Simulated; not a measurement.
# CrB2 under changes of volume

One of the cells (7.817 Å³/atom); the others are scaled copies at fixed shape and fractional positions:

```
Cr B
1.0
     2.97000    0.00000    0.00000
    -1.48500    2.57210    0.00000
     0.00000    0.00000    3.07000
Cr B
1 2
Direct
  0.00000 0.00000 0.00000
  0.66667 0.33333 0.50000
  0.33333 0.66667 0.50000
```

```yaml
Program: an electronic-structure code
Functional: PBEsol
Potentials_or_basis: built-in PAW
Cutoff: "420 eV (not typed: the program's choice for these potentials)"
k_mesh: 10 × 10 × 9
Occupations: fermi-dirac, width 0.05 eV
Spin: collinear spin, ferromagnetic start
Starting_moments: "[3.0, 0.0, 0.0] μB"
```

```tsv
volume (Å³/atom)	energy over the lowest point (meV/atom)	pressure (GPa)	moment (μB per cell)
7.348	?	?	?
7.505	0.00	-1.3	0.92
7.661	3.90	-6.6	1.03
7.817	12.65	-11.3	1.15
7.974	25.79	-15.6	1.25
8.130	42.96	-19.4	1.34
8.286	63.85	-22.6	1.44
```

Problem. What does the run at 7.348 Å³/atom give?

Solution. Energy over the lowest point 1.72 meV/atom; pressure 4.7 GPa; moment 0.84 μB per cell.

Worked out: A Birch-Murnaghan fit of order 3 (a polynomial in V^(-2/3)) to the other rows has its minimum at 7.46 Å³/atom, just outside them, with B0 = V·E''(V) = 260 GPa and B' = 2.9 at fixed shape and positions, which overstates the stiffness. It gives 1.26 meV/atom at 7.348 Å³/atom, against the run's 1.72, and -dE/dV = 4.1 GPa, against 4.7. A parabola through the other rows of the moment, of slope 0.8 μB per Å³/atom there, extrapolates to 0.80 μB, against the run's 0.84.

Energies are extrapolated to zero smearing.

Caveats: a cell with one magnetic atom can't hold antiferromagnetic order, which such compounds often take; the PAW data sets come from PBE, with cores solved anew for the run's functional, which leaves a small shift of forces and pressure.

Time and hardware: 7 timed runs behind this (PBEsol single point; inputs of 3 atoms) took 3.7 to 5.7 s of wall time each (median 4.4 s), on 2 threads of Intel Xeon at 2.7 GHz. Launch command: `dft run input.yaml --threads 2 --pin off --max-ram 5632MiB --backend cpu --events-out ev --progress --plain --runs-dir out`. The hosts were shared, so the times are rough. The program was a development build.
